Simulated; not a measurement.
MnS: the effect of functional

Crystal: MnS.

```xyz
2
Lattice="0.0000 2.5513 2.5513 2.5513 0.0000 2.5513 2.5513 2.5513 0.0000" Properties=species:S:1:pos:R:3 pbc="T T T"
Mn    0.0000    0.0000    0.0000
S     2.5513    2.5513    2.5513
```

The cell isn't the ideal one: volume scaled by 0.94.

Alike in all runs:

| Property | Result |
| --- | --- |
| Program | unnamed code |
| Task | single point |
| Potentials or basis | all-electron LAPW, scalar-relativistic |
| Basis error allowed | 0.001 eV/atom |
| k mesh | 9 × 9 × 9 |
| Occupations | fermi-dirac, width 0.05 eV |
| Spin | collinear spin, ferromagnetic start |
| Starting moments | [4.0, 0.0] μB |

```tsv
functional	cutoff	pressure (GPa)	moment (μB)
LDA	227 eV (chosen from the basis error)	?	?
PBEsol	226 eV (chosen from the basis error)	-4.8	4.50
r2SCAN	226 eV (chosen from the basis error)	5.1	4.88
```

Task: What does the run with functional LDA give?

Result: Pressure -10.0 GPa; moment 4.34 μB.

Caveats: a cell with one magnetic atom can't hold antiferromagnetic order, which such compounds often take.

Wall time of the runs with 2 atoms in the input: PBEsol single point, 6.5 s; LDA single point, 7.3 s; r2SCAN single point, 16 s. They ran on 2 threads of Intel Xeon Platinum 8488C (Sapphire Rapids). The times give a sense of scale, and aren't a controlled comparison. The hosts were shared with other jobs. The program was a development build.
